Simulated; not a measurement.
# TaN (P6/mmm): a single-point run

Wanted: a converged single-point run for TaN (P6/mmm), and a check of what comes out. The structure is shown as the input types it.

Method: DFT PBE, scalar-relativistic, plane waves, PAW.

## 1. The structure to begin with

It takes space group P6/mmm (No. 191, hexagonal). Conventional cell: a = 5.180 Å, b = 5.180 Å, c = 2.913 Å, α = 90.00°, β = 90.00°, γ = 120.00°. Around Ta (site symmetry 6/mmm) lie 6 N at 2.59 Å and 2 Ta at 2.91 Å. Ta (site symmetry -6m2) has 6 N at 2.09 Å in its first shell of neighbours. N (site symmetry mmm) has 6 Ta at 2.09 to 2.59 Å in its first shell of neighbours.

As a file:

```cif
data_structure
_symmetry_space_group_name_H-M 'P6/mmm'
_symmetry_Int_Tables_number 191
_cell_length_a 5.1803
_cell_length_b 5.1803
_cell_length_c 2.9132
_cell_angle_alpha 90.000
_cell_angle_beta 90.000
_cell_angle_gamma 120.000
_cell_volume 67.71
loop_
_atom_site_label
_atom_site_type_symbol
_atom_site_symmetry_multiplicity
_atom_site_Wyckoff_symbol
_atom_site_fract_x
_atom_site_fract_y
_atom_site_fract_z
_atom_site_occupancy
Ta1 Ta 1 a 0.00000 0.00000 0.00000 1
Ta2 Ta 2 d 0.33333 0.66667 0.50000 1
N1 N 3 f 0.50000 0.00000 0.00000 1
```

## 2. Running it

input.yaml reads:

```yaml
crystal:
  lattice:
    - [5.180346349916, 0.0, 0.0]
    - [-2.590173174958, 4.486311539429, 0.0]
    - [0.0, 0.0, 2.913227769774]
  atoms:
    - { symbol: Ta, position: [3.872240925038e-35, 5.268233766796e-36, 0.0], spin: 2.0 }
    - { symbol: Ta, position: [0.3333333333333, 0.6666666666667, 0.5], spin: -2.0 }
    - { symbol: Ta, position: [0.6666666666667, 0.3333333333333, 0.5], spin: -2.0 }
    - { symbol: "N", position: [0.5, -2.047723372253e-37, 0.0] }
    - { symbol: "N", position: [0.5, 0.5, 0.0] }
    - { symbol: "N", position: [0.0, 0.5, 0.0] }
basis:
  ecutwfc: 420
  ecutrho_ratio: 4
kpoints:
  mp_grid: { grid: [6, 6, 8] }
hamiltonian:
  xc: pbe
scf:
  occupations: { method: gaussian, width: 0.05 }
  max_iter: 75
output:
  forces: true
  stress: true
magnetization:
  spin_polarized: true
  initial_magnetization: 40
```

Launch:

```sh
$ dft run input.yaml --threads 4 --pin off --max-ram 8192MiB --backend cpu --events-out ev --progress --plain --runs-dir out
```

What happens when this is run?

The run converged and reported no error, with warnings (given moment on shells, seeded moment not kept). Its log warns: «where an SCF of this run starts from atoms to list the orders of its open shells, N (sites 3, 4, 5, from 0) starts with 3.00 μB on its 2p shell ...»

In the input, magnetization.initial_magnetization is 40. A typed moment is only a start; here the run ends at the energy of the run without it (within 1 meV an atom), so the result stands.

No remedy is needed.

Timing: of two timed runs behind this (inputs of 6 atoms), the shorter needed 8.6 s of wall time and the longer 14 s, on 4 threads of Arm Neoverse V1. For example: PBE single point, 8.6 s. The hosts were shared, so the times are rough. The program was a development build.
